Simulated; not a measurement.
# An elastic constant from a strain scan in TaWC2

Computed with DFT PBE, scalar-relativistic, plane waves, PAW. Settings: plane waves to 420 eV, k-mesh 18×18×18 (Γ-centred), Gaussian smearing 0.15 eV. Spin–orbit coupling is left out, which can shift energies with elements as heavy as these. No spin polarisation. Energies are free energies at this smearing, counted from the undisturbed cell; pressure is positive in compression.

The starting cell (relaxed at this level; it needn't be the usual structure):

```yaml
crystal:
  lattice:
    - [1.56596, 0.90411, 5.10021]
    - [-1.56596, 0.90411, 5.10021]
    - [0.00000, -1.80822, 5.10021]
  atoms:
    - { symbol: Ta, position: [0.50000, 0.50000, 0.50000] }
    - { symbol: W, position: [0.00000, 0.00000, 0.00000] }
    - { symbol: C, position: [0.74879, 0.74879, 0.74879] }
    - { symbol: C, position: [0.25121, 0.25121, 0.25121] }
```

The cell is strained by ε times the Voigt pattern (0, 1, 0, 0, 0, 0) (xx, yy, zz, yz, xz, xy; engineering shear) with fractional coordinates fixed. The cell holds 4 atoms in V0 = 43.33 Å³. The stress column is τ = (1/V0) dE/dε, got from the stress tensor σ (compression positive) at each point as −det(1 + εP) σ : P(1 + εP)⁻¹, with P the pattern as a tensor.

```
      ε  ΔE (meV/atom)  τ (GPa)
-0.0400         35.570  -27.591
-0.0200          8.471  -12.827
 0.0000          0.000   -0.017
 0.0100          1.949    5.716
 0.0300         16.800   15.999
 0.0400              ?        ?
```

Question: Which combination of elastic constants does this scan measure, and how large is it?

Answer: For small ε, τ = τ0 + Kε with K = pᵀCp, which for this pattern is C22 in the Cartesian frame shown. The parabola through τ at ε = -0.0200, 0 and 0.0100 has slope K = 596 GPa at zero. The energies per cell, E = NΔE, of the same two points give K = 2[E(ε₊)/ε₊ − E(ε₋)/ε₋]/[(ε₊ − ε₋)V0] = 610 GPa, in agreement. These are clamped-ion values.

Question: Predict the withheld row at ε = 0.0400 from the harmonic law, and compare.

Answer: ΔE = V0(τ0 ε + Kε²/2)/N = 32.170 meV/atom and τ = 23.81 GPa. The calculation gives 29.184 meV/atom and 20.58 GPa: the energy lies 9 % below the harmonic value, as bonds soften when stretched.

Forces appear on the atoms along this scan, and letting them relax would lower the energy and soften the response. In a metal these slopes depend on the k mesh and the smearing.

Cost: 6 runs of about 6.6 core-minutes in all, on Arm Neoverse V1 (shared hosts).